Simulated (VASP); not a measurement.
# Cu3SbS4 (I-42m) in VASP: further runs

The runs below take Cu3SbS4 through single point, with PBE+U.

All numbers are computed with VASP 6.6.1; they aren't measurements. Logs are shortened: lines on timing, memory, paths and dates and some standing lists are left out, and cuts for length are marked.

**1. The crystal as given**

It takes space group I-42m (No. 121, tetragonal). The conventional cell has a = 5.391 Å, b = 5.391 Å, c = 10.763 Å, α = 90.00°, β = 90.00°, γ = 90.00°. Sb (site symmetry -42m) is surrounded by 4 S at 2.38 Å. Cu (site symmetry -42m) is surrounded by 4 S at 2.33 Å. Cu (site symmetry -4) is surrounded by 4 S at 2.31 Å. S (site symmetry m) has 3 Cu at 2.31 to 2.33 Å and 1 Sb at 2.38 Å as nearest neighbours.

**2. Single point, PBE+U**

Input file INCAR:

```
PREC = Accurate
ENCUT = 520
EDIFF = 1E-6
ISMEAR = -1
SIGMA = 0.05
LREAL = False
LASPH = True
NELM = 80
ALGO = Fast
ISIF = 2
LWAVE = False
LCHARG = True
LMAXMIX = 4
LDAU = True
LDAUTYPE = 2
LDAUL = -1 2 -1
LDAUU = 0 4 0
LDAUJ = 0 0 0
LDAUPRINT = 1
GGA = PE
LELF = True
LVHAR = True
NBANDS = 41
```

Input file KPOINTS:

```
regular mesh
0
Gamma
  5 5 5
```

Input file POSCAR:

```
Cu3SbS4
1.0
   -2.6955500000      2.6955500000      5.3816500000
    2.6955500000     -2.6955500000      5.3816500000
    2.6955500000      2.6955500000     -5.3816500000
Sb Cu S
1 3 4
Direct
    0.0000000000      0.0000000000      0.0000000000
    0.5000000000      0.5000000000      0.0000000000
    0.7500000000      0.2500000000      0.5000000000
    0.2500000000      0.7500000000      0.5000000000
    0.8746900000      0.3831500000      0.0000000000
    0.1253100000      0.1253100000      0.5084600000
    0.3831500000      0.8746900000      0.0000000000
    0.6168500000      0.6168500000      0.4915400000
```

Potentials or basis: VASP PAW PBE potentials, release 64 (Sb, Cu, S).

The run is started by

```bash
> cat potpaw_PBE.64/Sb/POTCAR potpaw_PBE.64/Cu/POTCAR potpaw_PBE.64/S/POTCAR > POTCAR
> mpirun -np 1 vasp_std > vasp.out
```

OUTCAR:

```text
PREC = Accurate
   ENCUT = 520
   EDIFF = 1E-6
   ISMEAR = -1
   LREAL = False
   LASPH = True
   NELM = 80
   ISIF = 2
   GGA = PE

 ion  position               nearest neighbor table
   1  0.000  0.000  0.000-   5 2.38   7 2.38   8 2.38   6 2.38
   2  0.500  0.500  0.000-   5 2.33   6 2.33   7 2.33   8 2.33
   3  0.750  0.250  0.500-   5 2.31   6 2.31   8 2.31   7 2.31
   4  0.250  0.750  0.500-   6 2.31   7 2.31   8 2.31   5 2.31
   5  0.875  0.383  0.000-   4 2.31   3 2.31   2 2.33   1 2.38
   6  0.125  0.125  0.508-   3 2.31   4 2.31   2 2.33   1 2.38
   7  0.383  0.875  0.000-   3 2.31   4 2.31   2 2.33   1 2.38
   8  0.617  0.617  0.492-   3 2.31   4 2.31   2 2.33   1 2.38

  LATTYP: Found a body centered tetragonal cell.
 ALAT       =     5.3911000000
 C/A-ratio  =     1.9964942220

  Lattice vectors:

 A1 = (  -2.6955500000,   2.6955500000,   5.3816500000)
 A2 = (   2.6955500000,  -2.6955500000,   5.3816500000)
 A3 = (   2.6955500000,   2.6955500000,  -5.3816500000)

Analysis of symmetry for initial positions (statically):
=====================================================================
 Subroutine PRICEL returns:
 Original cell was already a primitive cell.

 Routine SETGRP: Setting up the symmetry group for a
 body centered tetragonal supercell.

 Subroutine GETGRP returns: Found  8 space group operations
 (whereof  8 operations were pure point group operations)
 out of a pool of 16 trial point group operations.

The static configuration has the point symmetry D_2d.

Analysis of symmetry for dynamics (positions and initial velocities):
=====================================================================
 Subroutine PRICEL returns:
 Original cell was already a primitive cell.

 Routine SETGRP: Setting up the symmetry group for a
 body centered tetragonal supercell.

 Subroutine GETGRP returns: Found  8 space group operations
 (whereof  8 operations were pure point group operations)
 out of a pool of 16 trial point group operations.

The dynamic configuration has the point symmetry D_2d.

 Subroutine INISYM returns: Found  8 space group operations
 (whereof  8 operations are pure point group operations),
 and found     1 'primitive' translations

----------------------------------------------------------------------------------------

                                     Primitive cell

  volume of cell :     156.4121

  direct lattice vectors                    reciprocal lattice vectors
    -2.695550000  2.695550000  5.381650000     0.000000000  0.185490902  0.092908309
     2.695550000 -2.695550000  5.381650000     0.185490902  0.000000000  0.092908309
     2.695550000  2.695550000 -5.381650000     0.185490902  0.185490902  0.000000000

  length of vectors
     6.595008440  6.595008440  6.595008440     0.207458016  0.207458016  0.262323749

  position of ions in fractional coordinates (direct lattice)
     0.000000000  0.000000000  0.000000000
     0.500000000  0.500000000  0.000000000
     0.750000000  0.250000000  0.500000000
     0.250000000  0.750000000  0.500000000
     0.874690000  0.383150000  0.000000000
     0.125310000  0.125310000  0.508460000
     0.383150000  0.874690000  0.000000000
     0.616850000  0.616850000  0.491540000

  ion indices of the primitive-cell ions
   primitive index   ion index
                 1           1
                 2           2
                 3           3
                 4           4
                 5           5
                 6           6
[... 32 lines left out ...]
  0.200000  0.000000  0.000000      8.000000
  0.400000  0.000000  0.000000      8.000000
  0.200000  0.200000  0.000000      8.000000
  0.400000  0.200000  0.000000     16.000000
 -0.400000  0.200000  0.000000     16.000000
[... 10 lines left out ...]
 -0.400000  0.400000  0.400000      4.000000
 -0.400000 -0.400000  0.400000      2.000000
   k-points           NKPTS =     18   k-points in BZ     NKDIM =     18   number of bands    NBANDS=     41
   number of dos      NEDOS =    301   number of ions     NIONS =      8
   total plane-waves  NPLWV = 125000
   dimension x,y,z NGX =    50 NGY =   50 NGZ =   50
   dimension x,y,z NGXF=   100 NGYF=  100 NGZF=  100
   ions per type =               1   3   4
   NGX,Y,Z   is equivalent  to a cutoff of  12.60, 12.60, 12.60 a.u.
   NGXF,Y,Z  is equivalent  to a cutoff of  25.21, 25.21, 25.21 a.u.
 SYSTEM =  unknown system
   PREC   = accura    normal or accurate (medium, high low for compatibility)
   ISTART =      0    job   : 0-new  1-cont  2-samecut
   ICHARG =      2    charge: 1-file 2-atom 10-const
   ISPIN  =      1    spin polarized calculation?
   LNONCOLLINEAR =      F non collinear calculations
   LSORBIT =      F    spin-orbit coupling
   LASPH  =      T    aspherical Exc in radial PAW
   ENCUT  =  520.0 eV  38.22 Ry    6.18 a.u.  12.26 12.26 12.26*2*pi/ulx,y,z
   NELM   =     80;   NELMIN=  2; NELMDL= -5     # of ELM steps
   EDIFF  = 0.1E-05   stopping-criterion for ELM
   LREAL  =      F    real-space projection
[... 7 lines left out ...]
   TEBEG  =    0.0;   TEEND  =   0.0 temperature during run
   PSTRESS=    0.0 pullay stress
   NELECT =      62.0000    total number of electrons
   NUPDOWN=      -1.0000    fix difference up-down
   EMIN   =  10.00;   EMAX   =-10.00  energy-range for DOS
   EFERMI =   0.00;   METHOD = LEGACY
   ISMEAR =    -1;   SIGMA  =   0.05  broadening in eV -4-tet -1-fermi 0-gaus
   EFERMI_NEDOS =   21; number of points for ismear=-14 and -15
   IALGO  =     68    algorithm
   IMIX   =      4    mixing-type and parameters
     AMIX     =   0.40;   BMIX     =  1.00
     AMIX_MAG =   1.60;   BMIX_MAG =  1.00
  volume/ion in A,a.u.               =      19.55       131.94
  Fermi-wavevector in a.u.,A,eV,Ry     =   1.202584  2.272554 19.676849  1.446208
  Thomas-Fermi vector in A             =   2.338361
   LORBIT       =      0    0 simple, 1 ext, 2 COOP (PROOUT), +10 PAW based schemes
 LDA+U is selected, type is set to LDAUTYPE =  2
   angular momentum for each species LDAUL =    -1    2   -1
   U (eV)           for each species LDAUU =   0.0  4.0  0.0
   J (eV)           for each species LDAUJ =   0.0  0.0  0.0
   GGA     = PE    functional components
   LHFCALC =     F    Hartree Fock is set to
   AEXX    =    0.0000 exact exchange contribution
   IVDW    =     0    specifies the selected vdW correction
   LEPSILON=     F    determine dielectric tensor
   LRPA    =     F    only Hartree local field effects (RPA)
 non-spin polarized calculation
 RMM-DIIS sequential band-by-band and
  energy-cutoff  :      520.00
  volume of cell :      156.41
 maximum number of plane-waves:      4238
 NGX is ok and might be reduce to    50
   NGX = 25   NGY = 25   NGZ = 25

atom =   2  type =  2  l = 2

 onsite density matrix

spin component  1
[... 83 lines left out ...]
  o =  0.9246  v =  0.5746  0.0000 -0.0000 -0.0000 -0.8184  0.0000  0.0000  0.0000  0.0000  0.0000      0.0000  0.0000  0.0000  0.0000  0.0000  0.0000  0.0000  0.0000  0.0000  0.0000
  o =  0.9246  v =  0.0000  0.0000  0.0000  0.0000  0.0000  0.5746  0.0000 -0.0000 -0.0000 -0.8184      0.0000  0.0000  0.0000  0.0000  0.0000  0.0000  0.0000  0.0000  0.0000  0.0000
  o =  0.9427  v =  0.0000 -0.0000  1.0000 -0.0000  0.0000  0.0000  0.0000  0.0000  0.0000  0.0000      0.0000  0.0000  0.0000  0.0000  0.0000  0.0000  0.0000  0.0000  0.0000  0.0000
  o =  0.9427  v =  0.0000  0.0000  0.0000  0.0000  0.0000  0.0000 -0.0000  1.0000 -0.0000  0.0000      0.0000  0.0000  0.0000  0.0000  0.0000  0.0000  0.0000  0.0000  0.0000  0.0000
  o =  0.9444  v =  0.0000  0.0000  0.0000  0.0000  0.0000  0.0000 -0.5719  0.0000  0.8203  0.0000      0.0000  0.0000  0.0000  0.0000  0.0000  0.0000  0.0000  0.0000  0.0000  0.0000
  o =  0.9444  v =  0.0000 -0.5719  0.0000  0.8203  0.0000  0.0000  0.0000  0.0000  0.0000  0.0000      0.0000  0.0000  0.0000  0.0000  0.0000  0.0000  0.0000  0.0000  0.0000  0.0000
  o =  0.9444  v =  0.0000  0.0000  0.0000  0.0000  0.0000 -0.0000  0.8203  0.0000  0.5719 -0.0000      0.0000  0.0000  0.0000  0.0000  0.0000  0.0000  0.0000  0.0000  0.0000  0.0000
  o =  0.9444  v = -0.0000  0.8203  0.0000  0.5719 -0.0000  0.0000  0.0000  0.0000  0.0000  0.0000      0.0000  0.0000  0.0000  0.0000  0.0000  0.0000  0.0000  0.0000  0.0000  0.0000
  o =  0.9489  v =  0.8184  0.0000 -0.0000 -0.0000  0.5746  0.0000  0.0000  0.0000  0.0000  0.0000      0.0000  0.0000  0.0000  0.0000  0.0000  0.0000  0.0000  0.0000  0.0000  0.0000
  o =  0.9489  v =  0.0000  0.0000  0.0000  0.0000  0.0000  0.8184  0.0000 -0.0000 -0.0000  0.5746      0.0000  0.0000  0.0000  0.0000  0.0000  0.0000  0.0000  0.0000  0.0000  0.0000

 number of electron      61.9999991 magnetization

 Free energy of the ion-electron system (eV)
  ---------------------------------------------------
  ext. energy  EPLUGINS =         0.00000000
  ---------------------------------------------------
  free energy    TOTEN  =       -29.85113433 eV

  energy without entropy =      -29.84948500  energy(sigma->0) =      -29.85030967

 E-fermi :   5.2458     XC(G=0):  -9.8196

 val. band max:        5.1257405776   @ k =   0.0000   0.0000   0.0000
 cond. band min:       5.2824030048   @ k =   0.0000   0.0000   0.0000
 fundamental gap:      0.1566624272
 Fermi energy:         5.2457695142

 k-point     1 :       0.0000    0.0000    0.0000
  band No.  band energies     occupation
      1      -9.7931      2.00000
      2      -7.9001      2.00000
      3      -7.8844      2.00000
      4      -7.8844      2.00000
      5      -4.3018      2.00000
      6      -0.6146      2.00000
[... 781 lines left out ...]
     40      11.3458      0.00000
     41      11.3459      0.00000

------------------------ aborting loop because EDIFF is reached ----------------------------------------

  FORCE on cell =-STRESS in cart. coord.  units (eV):
  Direction    XX          YY          ZZ          XY          YZ          ZX
  --------------------------------------------------------------------------------------
  -------------------------------------------------------------------------------------
  Total        2.2004639      2.2004639      2.2520988      0.0000000     -0.0000000      0.0000000
  in kB       22.5400357     22.5400357     23.0689482      0.0000000     -0.0000000      0.0000000
  external PRESSURE =      22.7163398 kB  Pullay stress =       0.0000000 kB

 VOLUME and BASIS-vectors are now :
 -----------------------------------------------------------------------------
  energy-cutoff  :      520.00
  volume of cell :      156.41
      direct lattice vectors                 reciprocal lattice vectors
    -2.695550000  2.695550000  5.381650000     0.000000000  0.185490902  0.092908309
     2.695550000 -2.695550000  5.381650000     0.185490902  0.000000000  0.092908309
     2.695550000  2.695550000 -5.381650000     0.185490902  0.185490902  0.000000000

 POSITION                                       TOTAL-FORCE (eV/Angst)
 -----------------------------------------------------------------------------------
      0.00000      0.00000      0.00000        -0.000000      0.000000     -0.000000
      0.00000      0.00000      5.38165        -0.000000      0.000000      0.000000
      0.00000      2.69555      2.69082        -0.000000      0.000000      0.000000
      2.69555      0.00000      2.69082        -0.000000      0.000000      0.000000
     -1.32497      1.32497      6.76925         0.279708     -0.279708      0.287227
      1.37058      1.37058     -1.38760         0.279708      0.279708     -0.287227
      1.32497     -1.32497      6.76925        -0.279708      0.279708      0.287227
      1.32497      1.32497      3.99405        -0.279708     -0.279708     -0.287227
 -----------------------------------------------------------------------------------
    total drift:                                0.000015      0.000015      0.000015

  FREE ENERGIE OF THE ION-ELECTRON SYSTEM (eV)
  ---------------------------------------------------
  free  energy   TOTEN  =       -29.8511343332 eV

  energy  without entropy=      -29.8494850006  energy(sigma->0) =      -29.85030967
```

It took 5.3 min on 1 thread of Intel Xeon 6975P-C (Granite Rapids), shared host; peak memory 0.41 GiB.

What came out:

```
Free energy            : -29.8511 eV
Pressure               : 2.3 GPa
Largest force          : 0.489 eV/Å
Band gap on the k mesh : 0.16 eV, direct
```

Forces on the atoms (eV/Å):
```
Sb   0.000  0.000  0.000
Cu   0.000  0.000  0.000
Cu   0.000  0.000  0.000
Cu   0.000  0.000  0.000
S    0.280 -0.280  0.287
S    0.280  0.280 -0.287
S   -0.280  0.280  0.287
S   -0.280 -0.280 -0.287
```

Levels at points of the mesh, in eV from the valence-band top:
```
           k point  band 28  band 29  band 30  band 31  band 32  band 33  band 34  band 35
(0.00, 0.00, 0.00)    -1.76    -0.01     0.00     0.00     0.16     1.79     3.21     3.21
```

Eigenvalues of the final occupation matrices:
```
    site  spin  trace               eigenvalues
site 2 d     1   4.71  0.93 0.94 0.94 0.94 0.95
site 2 d     2   4.71  0.93 0.94 0.94 0.94 0.95
site 3 d     1   4.71  0.92 0.94 0.94 0.94 0.95
site 3 d     2   4.71  0.92 0.94 0.94 0.94 0.95
site 4 d     1   4.71  0.92 0.94 0.94 0.94 0.95
site 4 d     2   4.71  0.92 0.94 0.94 0.94 0.95
```

Caveat: spin-orbit coupling is left out, which moves the levels of the heavy elements; an odd mesh through Γ misses points on the zone boundary, where band edges often lie.

**3. Single point, PBE+U**

Edit INCAR of step 2 so:

```diff
@@ -16,3 +16,3 @@
 LDAUL = -1 2 -1
-LDAUU = 0 4 0
+LDAUU = 0 5 0
 LDAUJ = 0 0 0
```

KPOINTS is that of step 2.

POSCAR is that of step 2.

Potentials or basis: VASP PAW PBE potentials, release 64 (Sb, Cu, S).

The run is started by

```bash
> cat potpaw_PBE.64/Sb/POTCAR potpaw_PBE.64/Cu/POTCAR potpaw_PBE.64/S/POTCAR > POTCAR
> mpirun -np 1 vasp_std > vasp.out
```

It took 3 min on 1 thread of Intel Xeon 6975P-C (Granite Rapids), shared host; peak memory 0.4 GiB.

It converged, with:

```yaml
Free_energy: -29.0430 eV
Pressure: 1.0 GPa
Largest_force: 0.422 eV/Å
Band_gap_on_the_k_mesh: 0.23 eV, direct
```

Forces on the atoms (eV/Å):
```
Sb   0.000  0.000  0.000
Cu   0.000  0.000  0.000
Cu   0.000  0.000  0.000
Cu   0.000  0.000  0.000
S    0.239 -0.239  0.253
S    0.239  0.239 -0.253
S   -0.239  0.239  0.253
S   -0.239 -0.239 -0.253
```

Levels at points of the mesh, in eV from the valence-band top:
```
           k point  band 27  band 28  band 29  band 30  band 31  band 32  band 33  band 34  band 35  band 36
(0.00, 0.00, 0.00)    -2.02    -1.83    -0.01     0.00     0.00     0.23     1.86     3.29     3.29     3.51
```

Eigenvalues of the final occupation matrices:
```csv
site,spin,trace,eigenvalues
site 2 d,1,4.72,0.93 0.95 0.95 0.95 0.95
site 2 d,2,4.72,0.93 0.95 0.95 0.95 0.95
site 3 d,1,4.72,0.93 0.95 0.95 0.95 0.95
site 3 d,2,4.72,0.93 0.95 0.95 0.95 0.95
site 4 d,1,4.72,0.93 0.95 0.95 0.95 0.95
site 4 d,2,4.72,0.93 0.95 0.95 0.95 0.95
```

Caveat: spin-orbit coupling is left out, which moves the levels of the heavy elements; an odd mesh through Γ misses points on the zone boundary, where band edges often lie.

**4. Single point, PBE+U**

Edit INCAR of step 3 so:

```diff
@@ -16,3 +16,3 @@
 LDAUL = -1 2 -1
-LDAUU = 0 5 0
+LDAUU = 0 6 0
 LDAUJ = 0 0 0
```

KPOINTS is that of step 3.

POSCAR is that of step 3.

The run is started by

```bash
> cat potpaw_PBE.64/Sb/POTCAR potpaw_PBE.64/Cu/POTCAR potpaw_PBE.64/S/POTCAR > POTCAR
> mpirun -np 1 vasp_std > vasp.out
```

It took 2.3 min on 1 thread of Intel Xeon 6975P-C (Granite Rapids), shared host; peak memory 0.4 GiB.

Results (log left out):

```yaml
Free_energy: -28.2808 eV
Pressure: 2.0 GPa
Largest_force: 0.361 eV/Å
Band_gap_on_the_k_mesh: 0.31 eV, direct
```

Forces in eV/Å, atoms in the order of the input:
```
Sb   0.000  0.000  0.000
Cu   0.000  0.000  0.000
Cu   0.000  0.000  0.000
Cu   0.000  0.000  0.000
S    0.201 -0.201  0.223
S    0.201  0.201 -0.223
S   -0.201  0.201  0.223
S   -0.201 -0.201 -0.223
```

Levels at points of the mesh, in eV from the valence-band top:
```csv
k point,band 27,band 28,band 29,band 30,band 31,band 32,band 33,band 34,band 35,band 36
"(0.00, 0.00, 0.00)",-2.07,-1.91,-0.01,0.00,0.00,0.31,1.92,3.37,3.37,3.61
```

Eigenvalues of the final occupation matrices:
| site | spin | trace | eigenvalues |
| --- | --- | --- | --- |
| site 2 d | 1 | 4.74 | 0.93 0.95 0.95 0.95 0.95 |
| site 2 d | 2 | 4.74 | 0.93 0.95 0.95 0.95 0.95 |
| site 3 d | 1 | 4.74 | 0.93 0.95 0.95 0.95 0.95 |
| site 3 d | 2 | 4.74 | 0.93 0.95 0.95 0.95 0.95 |
| site 4 d | 1 | 4.74 | 0.93 0.95 0.95 0.95 0.95 |
| site 4 d | 2 | 4.74 | 0.93 0.95 0.95 0.95 0.95 |

Caveat: spin-orbit coupling is left out, which moves the levels of the heavy elements; an odd mesh through Γ misses points on the zone boundary, where band edges often lie.

**5. Single point, PBE+U**

Edit INCAR of step 4 so:

```diff
@@ -16,3 +16,3 @@
 LDAUL = -1 2 -1
-LDAUU = 0 6 0
+LDAUU = 0 8 0
 LDAUJ = 0 0 0
```

KPOINTS is that of step 4.

POSCAR is that of step 4.

The run is started by

```bash
> cat potpaw_PBE.64/Sb/POTCAR potpaw_PBE.64/Cu/POTCAR potpaw_PBE.64/S/POTCAR > POTCAR
> mpirun -np 1 vasp_std > vasp.out
```

It took 2 min on 1 thread of Intel Xeon 6975P-C (Granite Rapids), shared host; peak memory 0.4 GiB.

The run converged. Its results:

```
Free energy            : -26.8949 eV
Pressure               : 2.1 GPa
Largest force          : 0.256 eV/Å
Band gap on the k mesh : 0.46 eV, direct
```

Forces in eV/Å, atoms in the order of the input:
```
Sb   0.000  0.000  0.000
Cu   0.000  0.000  0.000
Cu   0.000  0.000  0.000
Cu   0.000  0.000  0.000
S    0.135 -0.135  0.171
S    0.135  0.135 -0.171
S   -0.135  0.135  0.171
S   -0.135 -0.135 -0.171
```

Levels at points of the mesh, in eV from the valence-band top:
```
           k point  band 28  band 29  band 30  band 31  band 32  band 33  band 34  band 35
(0.00, 0.00, 0.00)    -2.05    -0.01     0.00     0.00     0.46     2.05     3.52     3.52
```

Eigenvalues of the final occupation matrices:
```
    site  spin  trace               eigenvalues
site 2 d     1   4.77  0.94 0.96 0.96 0.96 0.96
site 2 d     2   4.77  0.94 0.96 0.96 0.96 0.96
site 3 d     1   4.77  0.94 0.95 0.96 0.96 0.96
site 3 d     2   4.77  0.94 0.95 0.96 0.96 0.96
site 4 d     1   4.77  0.94 0.95 0.96 0.96 0.96
site 4 d     2   4.77  0.94 0.95 0.96 0.96 0.96
```

Caveat: spin-orbit coupling is left out, which moves the levels of the heavy elements; an odd mesh through Γ misses points on the zone boundary, where band edges often lie.

**6. Summary**

```tsv
U	gap on the mesh (eV)	pressure (GPa)	largest force (eV/Å)
Cu d U = 4 eV	0.16	2.3	0.49
Cu d U = 5 eV	0.23	1.0	0.42
Cu d U = 6 eV	0.31	2.0	0.36
Cu d U = 8 eV	0.46	2.1	0.26
```

Alike in all rows: task single point; level PBE+U; potentials or basis VASP PAW PBE potentials, release 64 (Sb, Cu, S); no spin polarisation; cell as given; k mesh 5 × 5 × 5; cutoff (eV) 520; smearing fermi-dirac 0.05 eV.

On the cell as given the gap runs from 0.16 eV (PBE+U) to 0.46 eV (PBE+U).

Caveats: spin-orbit coupling is left out, which moves the levels of the heavy elements; an odd mesh through Γ misses points on the zone boundary, where band edges often lie.

Absolute energies hang on the potentials; compare differences alone.
